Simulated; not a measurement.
# Two inputs for RbMgCl3

Cell: an entry of the Crystallography Open Database (COD), ions relaxed with PBE at fixed cell.

```
Rb Mg Cl
1.0
     7.09500    0.00000    0.00000
    -3.54750    6.14445    0.00000
     0.00000    0.00000   17.57800
Rb Mg Cl
6 6 18
Direct
  0.33333 0.66667 0.08831
  0.66667 0.33333 0.58831
  0.33333 0.66667 0.41169
  0.66667 0.33333 0.91169
  0.00000 0.00000 0.25000
  0.00000 0.00000 0.75000
  0.00000 0.00000 0.00000
  0.00000 0.00000 0.50000
  0.33333 0.66667 0.83939
  0.66667 0.33333 0.33939
  0.33333 0.66667 0.66061
  0.66667 0.33333 0.16061
  0.50702 0.01405 0.25000
  0.49298 0.50702 0.75000
  0.98595 0.49298 0.25000
  0.49298 0.98595 0.75000
  0.50702 0.49298 0.25000
  0.01405 0.50702 0.75000
  0.83405 0.66809 0.08196
  0.16595 0.83405 0.58196
  0.33191 0.16595 0.08196
  0.16595 0.33191 0.58196
  0.83405 0.16595 0.08196
  0.66809 0.83405 0.58196
  0.33191 0.16595 0.41804
  0.16595 0.83405 0.91804
  0.83405 0.66809 0.41804
  0.66809 0.83405 0.91804
  0.83405 0.16595 0.41804
  0.16595 0.33191 0.91804
```

Atoms are numbered from 1 in the order listed; like atoms form one site, named after its first atom.

Reference run. Computed with an electronic-structure code: DFT, PBE, plane waves and PAW, scalar-relativistic, 420 eV cutoff, Γ-centred 5×5×2 k-points, Fermi–Dirac smearing 0.02 eV.

Task: The input is changed as follows: `crystal.symmetry`: not typed → {detect: false}; `total_charge`: not typed → 1. What happens to V_zz (10²¹ V/m²) and η?

Result: 

| site | atom | V_zz reference | η reference | V_zz changed | η changed |
| --- | --- | --- | --- | --- | --- |
| Rb1 | 1 | 0.45 | 0.00 | 0.38 | 0.00 |
| Rb5 | 5 | 0.51 | 0.00 | 0.41 | 0.00 |
| Mg7 | 7 | 0.022 | 0.00 | 0.022 | 0.00 |
| Mg9 | 9 | -0.11 | 0.00 | -0.11 | 0.00 |
| Cl13 | 13 | -5.13 | 0.17 | -2.53 | 0.35 |
| Cl19 | 19 | 8.95 | 0.03 | 7.48 | 0.14 |

The largest change of V_zz is on Cl13, from -5.13 to -2.53. In per cent, |V_zz| changes by -51 to -16 on Cl (all sites that start above 2). Where |V_zz| stays above 0.1, η moves most on Cl13, from 0.17 to 0.35. The changed cell holds a charge of +1 on a uniform background, so it isn't the neutral crystal. It has an odd number of electrons and no spin polarisation, so the extra carrier is shared by both spins and spread out, where a real one carries spin and can localise. The gap no longer holds the Fermi energy in the changed run, so its gradients also hang on the k-mesh and the smearing.

On the reference run: Without spin–orbit coupling (the program notes it for Rb) the gradients can shift by some per cent, and by up to a factor of two, as the program warns.

Of two timed runs behind this (inputs of 30 atoms), the shorter took 51 s of wall time and the longer 1.8 min, on 4 threads of Intel Xeon Platinum 8488C (Sapphire Rapids). Launch command: `dft run input.yaml --threads 4 --pin off --max-ram 8192MiB --backend cpu --events-out ev --progress --plain --runs-dir out`. The hosts were shared with other jobs. The program was a development build.
